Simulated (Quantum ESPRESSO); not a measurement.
# FeO (I4/mmm) in Quantum ESPRESSO: further runs

Runs on FeO. Level: LDA. Tasks: single point, equation of state.

Program: Quantum ESPRESSO 7.5. These are calculated values, not measurements. Logs are shortened: lines on timing, memory, paths and dates and some standing lists are left out, and cuts for length are marked.

## (1) The structure

The structure is tetragonal, space group I4/mmm (No. 139). Conventional cell: a = 3.204 Å, b = 3.204 Å, c = 4.167 Å, α = 90.00°, β = 90.00°, γ = 90.00°. Fe (site symmetry 4/mmm) has 6 O at 2.08 to 2.27 Å as nearest neighbours. Around O (site symmetry 4/mmm) lie 6 Fe at 2.08 to 2.27 Å.

The cell comes from a database or a generator and needn't be the stable form of this composition.

## (2) Single point, LDA, collinear spin, ferromagnetic start, 10.05 Å³/atom

Input file pw.in:

```
&CONTROL
  calculation = 'scf'
  prefix = 'pwscf'
  outdir = './tmp'
  pseudo_dir = './pseudo'
  tstress = .true.
  disk_io = 'nowf'
/
&SYSTEM
  ibrav = 0
  nat = 2
  ntyp = 2
  ecutwfc = 56
  ecutrho = 448
  nbnd = 21
  occupations = 'smearing'
  smearing = 'fd'
  degauss = 0.00367493
  nspin = 2
  starting_magnetization(1) = 0.1875
  starting_magnetization(2) = 0
/
&ELECTRONS
  conv_thr = 4d-10
  electron_maxstep = 120
  mixing_beta = 0.3
/
ATOMIC_SPECIES
Fe    55.8450 fe_lda_v1.5.uspp.F.UPF
O     15.9990 o_lda_v1.2.uspp.F.UPF
CELL_PARAMETERS angstrom
  -1.5693982481    1.5693982481    2.0408621071
   1.5693982481   -1.5693982481    2.0408621071
   1.5693982481    1.5693982481   -2.0408621071
ATOMIC_POSITIONS crystal
Fe     0.0000000000    0.0000000000    0.0000000000
O      0.5000000000    0.5000000000    0.0000000000
K_POINTS automatic
12 12 12 0 0 0
```

Potentials or basis: GBRV 1.5 LDA.

On the command line:

```sh
> OMP_NUM_THREADS=1 mpirun -n 2 pw.x -nk 2 -in pw.in > pw.out
```

pw.out:

```text
This program is part of the open-source Quantum ESPRESSO suite
     for quantum simulation of materials; please cite
[... 13 lines left out ...]
     --------------------
     sticks:   dense  smooth     PW     G-vecs:    dense   smooth      PW
     Sum        1161     577    219                21765     7675    1787

     Using Slab Decomposition

     bravais-lattice index     =            0
     lattice parameter (alat)  =       5.6978  a.u.
     unit-cell volume          =     135.6865 (a.u.)^3
     number of atoms/cell      =            2
     number of atomic types    =            2
     number of electrons       =        22.00
     number of Kohn-Sham states=           21
     kinetic-energy cutoff     =      56.0000  Ry
     charge density cutoff     =     448.0000  Ry
     scf convergence threshold =      4.0E-10
     mixing beta               =       0.3000
     number of iterations used =            8  plain     mixing
     Exchange-correlation= SLA  PZ   NOGX NOGC
                           (   1   1   0   0   0   0   0)

     celldm(1)=   5.697811  celldm(2)=   0.000000  celldm(3)=   0.000000
     celldm(4)=   0.000000  celldm(5)=   0.000000  celldm(6)=   0.000000

     crystal axes: (cart. coord. in units of alat)
               a(1) = (  -0.520504   0.520504   0.676869 )
               a(2) = (   0.520504  -0.520504   0.676869 )
               a(3) = (   0.520504   0.520504  -0.676869 )

     reciprocal axes: (cart. coord. in units 2 pi/alat)
               b(1) = ( -0.000000  0.960608  0.738696 )
               b(2) = (  0.960608 -0.000000  0.738696 )
               b(3) = (  0.960608  0.960608  0.000000 )

     PseudoPot. # 1 for Fe read from file:
     fe_lda_v1.5.uspp.F.UPF
     Pseudo is Ultrasoft + core correction, Zval = 16.0
     Generated by new atomic code, or converted to UPF format
     Using radial grid of  861 points,  6 beta functions with:
                l(1) =   0
                l(2) =   0
                l(3) =   1
                l(4) =   1
                l(5) =   2
                l(6) =   2
     Q(r) pseudized with  8 coefficients,  rinner =    1.000   1.000   1.000
                                                       1.000   1.000

     PseudoPot. # 2 for O  read from file:
     o_lda_v1.2.uspp.F.UPF
     Pseudo is Ultrasoft + core correction, Zval =  6.0
     Generated by new atomic code, or converted to UPF format
     Using radial grid of  737 points,  5 beta functions with:
                l(1) =   0
                l(2) =   0
                l(3) =   1
                l(4) =   1
                l(5) =   2
     Q(r) pseudized with  8 coefficients,  rinner =    0.900   0.900   0.900
                                                       0.900   0.900

     atomic species   valence    mass     pseudopotential
     Fe               16.00    55.84500     Fe( 1.00)
     O                 6.00    15.99900     O ( 1.00)

     Starting magnetic structure
     atomic species   magnetization
     Fe              0.188
     O               0.000

     16 Sym. Ops., with inversion, found

   Cartesian axes

     site n.     atom                  positions (alat units)
         1        Fe     tau(   1) = (   0.0000000   0.0000000   0.0000000  )
         2        O      tau(   2) = (   0.0000000   0.0000000   0.6768688  )

     number of k points=   163  Fermi-Dirac smearing, width (Ry)=  0.0037

     Number of k-points >= 100: set verbosity='high' to print them.

     Dense  grid:    21765 G-vectors     FFT dimensions: (  40,  40,  40)

     Smooth grid:     7675 G-vectors     FFT dimensions: (  27,  27,  27)

     Check: negative core charge=   -0.000030
     Generating pointlists ...
     new r_m :   0.2792 (alat units)  1.5909 (a.u.) for type    1
     new r_m :   0.2792 (alat units)  1.5909 (a.u.) for type    2

     Initial potential from superposition of free atoms

     starting charge      21.0000, renormalised to      22.0000
     Starting wfcs are   17 randomized atomic wfcs +    4 random wfcs

     Self-consistent Calculation

     iteration #  1     ecut=    56.00 Ry     beta= 0.30
     Davidson diagonalization with overlap
     ethr =  1.00E-02,  avg # of iterations =  5.3

     total energy              =    -282.38745316 Ry
     estimated scf accuracy    <       0.66914087 Ry

     total magnetization       =     3.67 Bohr mag/cell
     absolute magnetization    =     3.67 Bohr mag/cell

     iteration #  2     ecut=    56.00 Ry     beta= 0.30
     Davidson diagonalization with overlap
     ethr =  3.04E-03,  avg # of iterations =  1.9

     total energy              =    -282.51937748 Ry
     estimated scf accuracy    <       0.18637404 Ry

     total magnetization       =     3.27 Bohr mag/cell
     absolute magnetization    =     3.27 Bohr mag/cell

     iteration #  3     ecut=    56.00 Ry     beta= 0.30
     Davidson diagonalization with overlap
     ethr =  8.47E-04,  avg # of iterations =  1.1

     total energy              =    -282.55590145 Ry
     estimated scf accuracy    <       0.02486935 Ry

     total magnetization       =     3.76 Bohr mag/cell
     absolute magnetization    =     3.76 Bohr mag/cell

     iteration #  4     ecut=    56.00 Ry     beta= 0.30
     Davidson diagonalization with overlap
     ethr =  1.13E-04,  avg # of iterations =  1.5

     total energy              =    -282.56048715 Ry
     estimated scf accuracy    <       0.01027320 Ry

     total magnetization       =     3.79 Bohr mag/cell
     absolute magnetization    =     3.79 Bohr mag/cell

     iteration #  5     ecut=    56.00 Ry     beta= 0.30
     Davidson diagonalization with overlap
     ethr =  4.67E-05,  avg # of iterations =  1.5

     total energy              =    -282.56263179 Ry
     estimated scf accuracy    <       0.00091863 Ry

     total magnetization       =     3.95 Bohr mag/cell
     absolute magnetization    =     3.96 Bohr mag/cell

     iteration #  6     ecut=    56.00 Ry     beta= 0.30
     Davidson diagonalization with overlap
     ethr =  4.18E-06,  avg # of iterations =  3.2

     total energy              =    -282.56276841 Ry
     estimated scf accuracy    <       0.00035918 Ry

     total magnetization       =     3.98 Bohr mag/cell
     absolute magnetization    =     3.99 Bohr mag/cell

     iteration #  7     ecut=    56.00 Ry     beta= 0.30
     Davidson diagonalization with overlap
     ethr =  1.63E-06,  avg # of iterations =  1.5

     total energy              =    -282.56281549 Ry
     estimated scf accuracy    <       0.00000891 Ry

     total magnetization       =     3.98 Bohr mag/cell
     absolute magnetization    =     3.99 Bohr mag/cell

     iteration #  8     ecut=    56.00 Ry     beta= 0.30
     Davidson diagonalization with overlap
     ethr =  4.05E-08,  avg # of iterations =  2.0

     total energy              =    -282.56281830 Ry
     estimated scf accuracy    <       0.00000643 Ry

     total magnetization       =     3.99 Bohr mag/cell
     absolute magnetization    =     3.99 Bohr mag/cell

     iteration #  9     ecut=    56.00 Ry     beta= 0.30
     Davidson diagonalization with overlap
     ethr =  2.92E-08,  avg # of iterations =  1.0

     total energy              =    -282.56281924 Ry
     estimated scf accuracy    <       0.00000016 Ry

     total magnetization       =     3.99 Bohr mag/cell
     absolute magnetization    =     3.99 Bohr mag/cell

     iteration # 10     ecut=    56.00 Ry     beta= 0.30
     Davidson diagonalization with overlap
     ethr =  7.23E-10,  avg # of iterations =  2.0

     total energy              =    -282.56281930 Ry
     estimated scf accuracy    <       0.00000012 Ry

     total magnetization       =     3.99 Bohr mag/cell
     absolute magnetization    =     3.99 Bohr mag/cell

     iteration # 11     ecut=    56.00 Ry     beta= 0.30
     Davidson diagonalization with overlap
     ethr =  5.35E-10,  avg # of iterations =  1.2

     total energy              =    -282.56281931 Ry
     estimated scf accuracy    <       0.00000001 Ry

     total magnetization       =     3.99 Bohr mag/cell
     absolute magnetization    =     3.99 Bohr mag/cell

     iteration # 12     ecut=    56.00 Ry     beta= 0.30
     Davidson diagonalization with overlap
     ethr =  5.03E-11,  avg # of iterations =  1.5

     Magnetic moment per site  (integrated on atomic sphere of radius R)
     atom   1 (R=0.279)  charge= 13.2959  magn=  3.3424
     atom   2 (R=0.279)  charge=  5.5420  magn=  0.3345

     End of self-consistent calculation

     Number of k-points >= 100: set verbosity='high' to print the bands.

     the Fermi energy is    13.9394 ev

!    total energy              =    -282.56281931 Ry
     estimated scf accuracy    <          1.4E-10 Ry
     smearing contrib. (-TS)   =      -0.00093066 Ry
     internal energy E=F+TS    =    -282.56188865 Ry

     The total energy is F=E-TS. E is the sum of the following terms:
     one-electron contribution =    -137.85273137 Ry
     hartree contribution      =      80.82694645 Ry
     xc contribution           =     -36.08066874 Ry
     ewald contribution        =    -189.45543499 Ry

     total magnetization       =     3.99 Bohr mag/cell
     absolute magnetization    =     3.99 Bohr mag/cell

     convergence has been achieved in  12 iterations

     Computing stress (Cartesian axis) and pressure

          total   stress  (Ry/bohr**3)                   (kbar)     P=     -139.74
  -0.00109229   0.00000000   0.00000000         -160.68        0.00        0.00
   0.00000000  -0.00109229   0.00000000            0.00     -160.68        0.00
   0.00000000   0.00000000  -0.00066518            0.00        0.00      -97.85

=------------------------------------------------------------------------------=
   JOB DONE.
=------------------------------------------------------------------------------=
```

Wall time 35 s (2 MPI ranks of Intel Xeon 6975P-C (Granite Rapids), shared host); peak memory 0.28 GiB.

What came out:

* Free energy: -3844.4630 eV
* Pressure: -14.0 GPa
* Band gap on the k mesh: none (metal or under the smearing width)
* Net moment: 3.99 μB per cell
* Absolute moment: 3.99 μB per cell
* Site moments: Fe +3.34; O +0.33 μB
* Valence electrons inside the program's atomic spheres: Fe 13.30; O 5.54

Caveat: a cell with one magnetic atom can't hold antiferromagnetic order, which such compounds often take; semilocal functionals often make such compounds metallic where correlation or magnetic order opens a gap, which also shifts bond lengths.

## (3) Single point, LDA, collinear spin, ferromagnetic start, 10.27 Å³/atom

Edit pw.in of step 2 so:

```diff
@@ -31,5 +31,5 @@
 CELL_PARAMETERS angstrom
-  -1.5693982481    1.5693982481    2.0408621071
-   1.5693982481   -1.5693982481    2.0408621071
-   1.5693982481    1.5693982481   -2.0408621071
+  -1.5804507126    1.5804507126    2.0552348490
+   1.5804507126   -1.5804507126    2.0552348490
+   1.5804507126    1.5804507126   -2.0552348490
 ATOMIC_POSITIONS crystal
```

Potentials or basis: GBRV 1.5 LDA.

On the command line:

```sh
> OMP_NUM_THREADS=1 mpirun -n 2 pw.x -nk 2 -in pw.in > pw.out
```

Wall time 39 s (2 MPI ranks of Intel Xeon 6975P-C (Granite Rapids), shared host); peak memory 0.28 GiB.

The run converged. Its results:

```yaml
Free_energy: -3844.4220 eV
Pressure: -17.1 GPa
Band_gap_on_the_k_mesh: none (metal or under the smearing width)
Net_moment: 4.00 μB per cell
Absolute_moment: 4.00 μB per cell
Site_moments: Fe +3.36; O +0.33 μB
Valence_electrons_inside_the_program's_atomic_spheres: Fe 13.32; O 5.56
```

Caveat: a cell with one magnetic atom can't hold antiferromagnetic order, which such compounds often take; semilocal functionals often make such compounds metallic where correlation or magnetic order opens a gap, which also shifts bond lengths.

## (4) Single point, LDA, collinear spin, ferromagnetic start, 10.48 Å³/atom

Edit pw.in of step 3 so:

```diff
@@ -31,5 +31,5 @@
 CELL_PARAMETERS angstrom
-  -1.5804507126    1.5804507126    2.0552348490
-   1.5804507126   -1.5804507126    2.0552348490
-   1.5804507126    1.5804507126   -2.0552348490
+  -1.5913507171    1.5913507171    2.0694093304
+   1.5913507171   -1.5913507171    2.0694093304
+   1.5913507171    1.5913507171   -2.0694093304
 ATOMIC_POSITIONS crystal
```

On the command line:

```sh
> OMP_NUM_THREADS=1 mpirun -n 2 pw.x -nk 2 -in pw.in > pw.out
```

Wall time 39 s (2 MPI ranks of Intel Xeon 6975P-C (Granite Rapids), shared host); peak memory 0.28 GiB.

The run converged. Its results:

* Free energy: -3844.3730 eV
* Pressure: -19.9 GPa
* Band gap on the k mesh: none (metal or under the smearing width)
* Net moment: 4.00 μB per cell
* Absolute moment: 4.01 μB per cell
* Site moments: Fe +3.37; O +0.33 μB
* Valence electrons inside the program's atomic spheres: Fe 13.35; O 5.58

Caveat: a cell with one magnetic atom can't hold antiferromagnetic order, which such compounds often take; semilocal functionals often make such compounds metallic where correlation or magnetic order opens a gap, which also shifts bond lengths.

## (5) Single point, LDA, collinear spin, ferromagnetic start, 10.70 Å³/atom

Edit pw.in of step 4 so:

```diff
@@ -31,5 +31,5 @@
 CELL_PARAMETERS angstrom
-  -1.5913507171    1.5913507171    2.0694093304
-   1.5913507171   -1.5913507171    2.0694093304
-   1.5913507171    1.5913507171   -2.0694093304
+  -1.6021034130    1.6021034130    2.0833922500
+   1.6021034130   -1.6021034130    2.0833922500
+   1.6021034130    1.6021034130   -2.0833922500
 ATOMIC_POSITIONS crystal
```

On the command line:

```sh
> OMP_NUM_THREADS=1 mpirun -n 2 pw.x -nk 2 -in pw.in > pw.out
```

It took 37 s on 2 MPI ranks of Intel Xeon 6975P-C (Granite Rapids), shared host; peak memory 0.3 GiB.

It converged, with:

* Free energy: -3844.3169 eV
* Pressure: -22.4 GPa
* Band gap on the k mesh: none (metal or under the smearing width)
* Net moment: 4.00 μB per cell
* Absolute moment: 4.01 μB per cell
* Site moments: Fe +3.38; O +0.33 μB
* Valence electrons inside the program's atomic spheres: Fe 13.37; O 5.59

Caveat: a cell with one magnetic atom can't hold antiferromagnetic order, which such compounds often take; semilocal functionals often make such compounds metallic where correlation or magnetic order opens a gap, which also shifts bond lengths.

## (6) Single point, LDA, collinear spin, ferromagnetic start, 10.91 Å³/atom

Edit pw.in of step 5 so:

```diff
@@ -31,5 +31,5 @@
 CELL_PARAMETERS angstrom
-  -1.6021034130    1.6021034130    2.0833922500
-   1.6021034130   -1.6021034130    2.0833922500
-   1.6021034130    1.6021034130   -2.0833922500
+  -1.6127136786    1.6127136786    2.0971899518
+   1.6127136786   -1.6127136786    2.0971899518
+   1.6127136786    1.6127136786   -2.0971899518
 ATOMIC_POSITIONS crystal
```

Potentials or basis: GBRV 1.5 LDA.

On the command line:

```sh
> OMP_NUM_THREADS=1 mpirun -n 2 pw.x -nk 2 -in pw.in > pw.out
```

It took 43 s on 2 MPI ranks of Intel Xeon 6975P-C (Granite Rapids), shared host; peak memory 0.28 GiB.

It converged, with:

```
Free energy                                           : -3844.2545 eV
Pressure                                              : -24.6 GPa
Band gap on the k mesh                                : none (metal or under the smearing width)
Net moment                                            : 4.00 μB per cell
Absolute moment                                       : 4.01 μB per cell
Site moments                                          : Fe +3.39; O +0.32 μB
Valence electrons inside the program's atomic spheres : Fe 13.39; O 5.61
```

Caveat: a cell with one magnetic atom can't hold antiferromagnetic order, which such compounds often take; semilocal functionals often make such compounds metallic where correlation or magnetic order opens a gap, which also shifts bond lengths.

## (7) Single point, LDA, collinear spin, ferromagnetic start, 11.12 Å³/atom

Edit pw.in of step 6 so:

```diff
@@ -31,5 +31,5 @@
 CELL_PARAMETERS angstrom
-  -1.6127136786    1.6127136786    2.0971899518
-   1.6127136786   -1.6127136786    2.0971899518
-   1.6127136786    1.6127136786   -2.0971899518
+  -1.6231861388    1.6231861388    2.1108084499
+   1.6231861388   -1.6231861388    2.1108084499
+   1.6231861388    1.6231861388   -2.1108084499
 ATOMIC_POSITIONS crystal
```

On the command line:

```sh
> OMP_NUM_THREADS=1 mpirun -n 2 pw.x -nk 2 -in pw.in > pw.out
```

Wall time 38 s (2 MPI ranks of Intel Xeon 6975P-C (Granite Rapids), shared host); peak memory 0.3 GiB.

It converged, with:

```yaml
Free_energy: -3844.1866 eV
Pressure: -26.5 GPa
Band_gap_on_the_k_mesh: none (metal or under the smearing width)
Net_moment: 4.00 μB per cell
Absolute_moment: 4.01 μB per cell
Site_moments: Fe +3.40; O +0.32 μB
Valence_electrons_inside_the_program's_atomic_spheres: Fe 13.41; O 5.63
```

Caveat: a cell with one magnetic atom can't hold antiferromagnetic order, which such compounds often take; semilocal functionals often make such compounds metallic where correlation or magnetic order opens a gap, which also shifts bond lengths.

## (8) Single point, LDA, collinear spin, ferromagnetic start, 11.34 Å³/atom

Edit pw.in of step 7 so:

```diff
@@ -31,5 +31,5 @@
 CELL_PARAMETERS angstrom
-  -1.6231861388    1.6231861388    2.1108084499
-   1.6231861388   -1.6231861388    2.1108084499
-   1.6231861388    1.6231861388   -2.1108084499
+  -1.6335251827    1.6335251827    2.1242534522
+   1.6335251827   -1.6335251827    2.1242534522
+   1.6335251827    1.6335251827   -2.1242534522
 ATOMIC_POSITIONS crystal
```

On the command line:

```sh
> OMP_NUM_THREADS=1 mpirun -n 2 pw.x -nk 2 -in pw.in > pw.out
```

Run time: 39 s. Hardware: 2 MPI ranks of Intel Xeon 6975P-C (Granite Rapids), shared host; peak memory 0.3 GiB.

It converged, with:

```yaml
Free_energy: -3844.1140 eV
Pressure: -28.2 GPa
Band_gap_on_the_k_mesh: none (metal or under the smearing width)
Net_moment: 4.01 μB per cell
Absolute_moment: 4.01 μB per cell
Site_moments: Fe +3.41; O +0.32 μB
Valence_electrons_inside_the_program's_atomic_spheres: Fe 13.43; O 5.64
```

Caveat: a cell with one magnetic atom can't hold antiferromagnetic order, which such compounds often take; semilocal functionals often make such compounds metallic where correlation or magnetic order opens a gap, which also shifts bond lengths.

## (9) Equation of state, LDA, collinear spin, ferromagnetic start

Potentials or basis: GBRV 1.5 LDA.

This step only gathers the single runs of the series.

What came out:

```yaml
Equilibrium_volume: "9.35 Å³/atom (rough: see the caveat)"
Bulk_modulus_at_fixed_shape_and_positions: 222 GPa (rough)
```

Energy against volume, from the lowest point:
```
volume (Å³/atom)  energy (meV/atom)
          10.053               0.00
          10.267              20.53
          10.481              45.02
          10.695              73.05
          10.909             104.24
          11.123             138.19
          11.337             174.53
```

Caveat: the minimum lies near or beyond the end of the volumes run; the cell was scaled at fixed shape and fractional positions, which overstates the stiffness of a crystal with free parameters, most of all of layers and chains.
